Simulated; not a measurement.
TiAu:

```xyz
4
Lattice="3.3223 0.0000 0.0000 0.0000 3.3223 0.0000 0.0000 0.0000 6.1029" Properties=species:S:1:pos:R:3 pbc="T T T"
Au    1.6611    0.0000    3.9038
Au    0.0000    1.6611    2.1992
Ti    1.6611    0.0000    0.8270
Ti    0.0000    1.6611    5.2760
```

Measurements of this composition are mostly on another form, of space group No. 51.

| Quantity | Value |
| --- | --- |
| Program | unnamed code |
| Task | relaxation of cell and atoms |
| Functional | PBEsol |
| Dispersion | D3(BJ)-ATM |
| Potentials or basis | built-in PAW |
| Cutoff | 420 eV (not typed: the program's choice for these potentials) |
| k mesh | 8 × 8 × 5 |
| Occupations | fermi-dirac, width 0.05 eV |
| Spin | no spin polarisation |

At the start: volume 16.84 Å³/atom.

**Question.** Where does the relaxation end?

**Answer.** It ends after 5 steps and the volume is 15.98 Å³/atom (-5.1 %); space group P4/nmm (No. 129, to 0.05 Å).

The path:
| step | energy change (eV) | largest force (eV/Å) | volume (Å³) |
| --- | --- | --- | --- |
| 1 | 0.0000 | 0.0218 | 67.36 |
| 2 | -0.0931 | 0.0489 | 64.39 |
| 3 | -0.0953 | 0.0045 | 63.87 |
| 4 | -0.0953 | 0.0018 | 63.92 |
| 5 | -0.0945 | 0.0017 | 63.92 |

Final structure:
```
Au Ti
1.0
     3.27717    0.00000    0.00000
     0.00000    3.27717    0.00000
     0.00000    0.00000    5.95194
Au Ti
2 2
Direct
  0.50000 0.00000 0.63849
  0.00000 0.50000 0.36151
  0.50000 0.00000 0.13481
  0.00000 0.50000 0.86519
```

Caveat: the plane-wave basis is chosen anew once the cell has moved, so the energies of steps on either side of that aren't comparable; pairwise dispersion overbinds metals, which lowers pressure and volume; the PAW data sets come from PBE, with cores solved anew for the run's functional, which leaves a small shift of forces and pressure.

The run behind this (4 atoms in its input) took 13 s (wall time) on 2 threads of Intel Xeon 6975P-C (Granite Rapids), with a peak memory of 0.48 GiB. Command: `dft run input.yaml --threads 2 --pin off --max-ram 5632MiB --backend cpu --events-out ev --progress --plain --runs-dir out`. The host was shared with other jobs. The program was a development build.
